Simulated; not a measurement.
# LaAl2Ge2 (P-3m1): zero-pressure volume and bulk modulus with RPBE + D4

The task here is to estimate one member of a computed series from the others.

Method: DFT RPBE + D4, scalar-relativistic, plane waves, PAW.

2 further runs of the same task are left out: 1 that didn't finish, 1 set aside as unsound or not needed. Runs told in other sessions of the task aren't counted.

**The structure to begin with**

Symmetry: P-3m1, No. 164, trigonal system. Conventional cell: a = 4.309 Å, b = 4.309 Å, c = 6.974 Å, α = 90.00°, β = 90.00°, γ = 120.00°. La (site symmetry -3m) has 6 Ge at 3.12 Å and 6 Al at 3.54 Å in its first shell of neighbours. Al (site symmetry 3m) is surrounded by 4 Ge at 2.57 to 2.58 Å. Around Ge (site symmetry 3m) lie 4 Al at 2.57 to 2.58 Å and 3 La at 3.12 Å.

Coordinates:

```xyz
5
Lattice="4.3091 0.0000 0.0000 -2.1546 3.7318 0.0000 0.0000 0.0000 6.9736" Properties=species:S:1:pos:R:3 pbc="T T T"
La    0.0000    0.0000    0.0000
Al    0.0000    2.4879    4.4553
Al    2.1546    1.2439    2.5184
Ge    0.0000    2.4879    1.8761
Ge    2.1546    1.2439    5.0976
```

At PBE, an earlier run found 1.22 GPa for this cell of 22.428 Å³/atom (6×6×4 mesh), no gap.

The first run:

File input.yaml:

```yaml
crystal:
  lattice:
    - [4.3091110827, 0.0, 0.0]
    - [-2.1545555413, 3.7317996653, 0.0]
    - [0.0, 0.0, 6.9736346031]
  atoms:
    - { symbol: La, position: [0.0, 0.0, 0.0] }
    - { symbol: Al, position: [0.3333333333, 0.6666666667, 0.6388730624] }
    - { symbol: Al, position: [0.6666666667, 0.3333333333, 0.3611269376] }
    - { symbol: Ge, position: [0.3333333333, 0.6666666667, 0.2690225716] }
    - { symbol: Ge, position: [0.6666666667, 0.3333333333, 0.7309774284] }
basis:
  ecutwfc: 420
  ecutrho_ratio: 4
kpoints:
  mp_grid: { grid: [6, 6, 4] }
hamiltonian:
  xc: rpbe
  dispersion: d4
scf:
  occupations: { method: gaussian, width: 0.05 }
output:
  forces: true
  stress: true
  eigenvalues: true
relax:
  f_tol: 0.02
  max_steps: 40
  cell: { stress_tol: 0.2, fix: [volume] }
```

Command:

```console
$ dft run input.yaml --threads 8 --pin off --max-ram 12288MiB --backend cpu --events-out ev --progress --plain --runs-dir out
```

Among the steps run: At the given cell; Stepping to 22.224 Å³/atom; Stepping to 21.983 Å³/atom; Volume × 0.98 of the new zero; Volume × 1.02 of the new zero; Volume × 0.96 of the new zero; Volume × 1.04 of the new zero.

One of the session's tables, all rows but one given; the rest of the session is left out.

It belongs to the step «Energy and pressure against volume». 

| volume (Å³/atom) | energy (meV/atom) | pressure (GPa) |
| --- | --- | --- |
| 21.103 | 8.89 | 3.27 |
| 21.543 | 2.23 | 1.57 |
| 21.983 | 0.00 | 0.03 |
| 22.422 | ? | ? |
| 22.862 | 7.30 | -2.59 |

**Question.** Estimate the row for volume (Å³/atom) = 22.422.

Worked estimate for «energy (meV/atom)». A straight line through the neighbours (21.983, 0.00) and (22.862, 7.30) gives 0.00 + (7.30 − 0.00) × (22.422 − 21.983) / (22.862 − 21.983) = 3.65; a parabola fitted to 3 rows on both sides gives 1.69.

The run gave: energy (meV/atom): 1.83; pressure (GPa): -1.36. In «energy (meV/atom)» the line misses by +1.82 and the parabola by -0.14.

Time and hardware: 8 of the runs behind this (inputs of 5 atoms) took 2.8 to 3.7 s of wall time each (median 3 s), on 8 threads of Arm Neoverse V1. Among them: PBE fixed-volume relaxation, 3.6 s. The hosts were shared, so the times are rough. The program was a development build.
